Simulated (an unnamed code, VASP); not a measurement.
H4C: VASP beside the unnamed code

```
CELL_PARAMETERS angstrom
-2.50292 2.50292 2.50292
2.50292 -2.50292 2.50292
2.50292 2.50292 -2.50292
ATOMIC_POSITIONS crystal
H 0.00000 0.00000 0.74721
H 0.74721 0.00000 0.00000
H 0.00000 0.74721 0.00000
H 0.25279 0.25279 0.25279
C 0.00000 0.00000 0.00000
```

Alike in both runs: functional PBE; k mesh 6 × 6 × 6; occupations gaussian, width 0.02 eV; no spin polarisation.

The unnamed code relaxed the structure, and its values are those at the end. VASP's run is a single point on that final structure, the one shown.

|  | VASP | unnamed code |
| --- | --- | --- |
| version | VASP 6.6.1 | unnamed code |
| potentials or method | VASP PAW PBE potentials, release 64 (H, C) | scalar-relativistic, plane waves, PAW |
| plane-wave cutoff (eV) | 520 | 420 |
| valence electrons in the cell | 8 | 8 |

```tsv
	VASP	unnamed code	unnamed code less VASP
gap on the k mesh at the Fermi level (eV)	7.63	7.63	+0.002
least direct gap on the mesh (eV)	7.63	7.63	+0.002
pressure (GPa)	-0.1	0.0	+0.08
rms of the force components (eV/Å)	0.008	0.004	-0.0037
```

The functional is the same, so the differences come from potentials, cutoffs and numerics.

A k mesh can miss the band edges. PBE gaps usually lie below the measured ones, often by a third to a half.

Run times:

- unnamed code: 12 s of wall time on 1 thread of an Arm Neoverse N1, started by `dft run input.yaml --threads 1 --pin off --max-ram 2048MiB --backend cpu --events-out ev --progress --plain --runs-dir out`.

Each run was timed once on a shared host, so it is rough. The unnamed code's time covers its whole relaxation, of 6 steps. The unnamed code was a development build.
